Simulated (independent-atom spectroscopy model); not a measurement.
## Ion backscattering of SbI₃

Material: SbI₃, density 4.944 g/cm³ (from a cell in the Crystallography Open Database). Simulated ion backscattering from a thin film (Rutherford cross sections with L'Ecuyer screening, mean atomic weights, no energy loss or resonances); ideal resolution, and atoms about as light as the ion give no peak.

Conditions: 2.3 MeV ⁴He ions, scattering angle 120°.

| energy (keV) | assignment | relative intensity | kinematic factor | cross section (b/sr) |
| --- | --- | --- | --- | --- |
| 2084 | Sb | 30.9 | 0.9061 | 4.49 |
| 2092 | I | 100.0 | 0.9097 | 4.85 |
